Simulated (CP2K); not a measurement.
Runs of CP2K 2026.2 on HfS2. Symmetry: P-3m1, No. 164, trigonal system. Conventional cell: a = 3.640 Å, b = 3.640 Å, c = 6.056 Å, α = 90.00°, β = 90.00°, γ = 120.00°. Hf (site symmetry -3m) is surrounded by 6 S at 2.54 Å. Around S (site symmetry 3m) lie 3 Hf at 2.54 Å. The cell is a database's computed one.

| potentials or basis | ADDED_MOS | gap on the mesh (eV) | pressure (GPa) | largest force (eV/Å) |
| --- | --- | --- | --- | --- |
| GTH_POTENTIALS Hf GTH-PBE-q12, S GTH-PBE-q6; DZVP-MOLOPT-SR-GTH basis | [15] | 1.31 | -0.2 | 0.06 |
| POTENTIAL_UZH Hf GTH-PBE-q12, S GTH-PBE-q6; DZVP-MOLOPT-PBE-GTH basis | [15] | 1.26 | (c) | 0.17 |
| GTH_POTENTIALS Hf GTH-PBE-q12, S GTH-PBE-q6; SZV-MOLOPT-SR-GTH basis | [6] | 0.97 | (a) | 1.64 |
| POTENTIAL_UZH Hf GTH-PBE-q12, S GTH-PBE-q6; ccGRB-D basis | [15] | 1.31 | (b) | 0.17 |
| POTENTIAL_UZH Hf GTH-PBE-q12, S GTH-PBE-q6; TZVP-MOLOPT-PBE-GTH basis | [15] | 1.27 | 0.8 | 0.12 |

Alike in all rows: task band structure; level PBE; no spin polarisation; cell as given; k mesh 8 × 8 × 5; smearing fermi-dirac 0.05 eV.

Problem. Fill in the values left out.

Solution. (a) -10.0; (b) 1.4; (c) 0.7.

Caveats: spin-orbit coupling is left out, which moves the levels of the heavy elements; this functional lacks dispersion, which binds the layers, so the pressure and a relaxed spacing across them are unreliable; the basis of atomic orbitals isn't converged, which shifts pressures, moduli and gaps; a minimal basis gives rough bond lengths, pressures and levels (some runs); forces of over 1 eV/Å show positions far from the minimum, so gaps and moduli don't describe the material at rest (some runs).

A k mesh can miss the band edges, and the runs leave out spin-orbit coupling on Hf.

Time and hardware: 5 timed runs behind this (PBE band structure; inputs of 3 atoms) needed 9.1 to 25 s of wall time each (median 20 s), on one thread of Intel Xeon Platinum 8488C (Sapphire Rapids). Launch command: `OMP_NUM_THREADS=1 cp2k.psmp -i hfs2_bands.inp -o hfs2_bands.out`. The hosts were shared, so the times are rough.
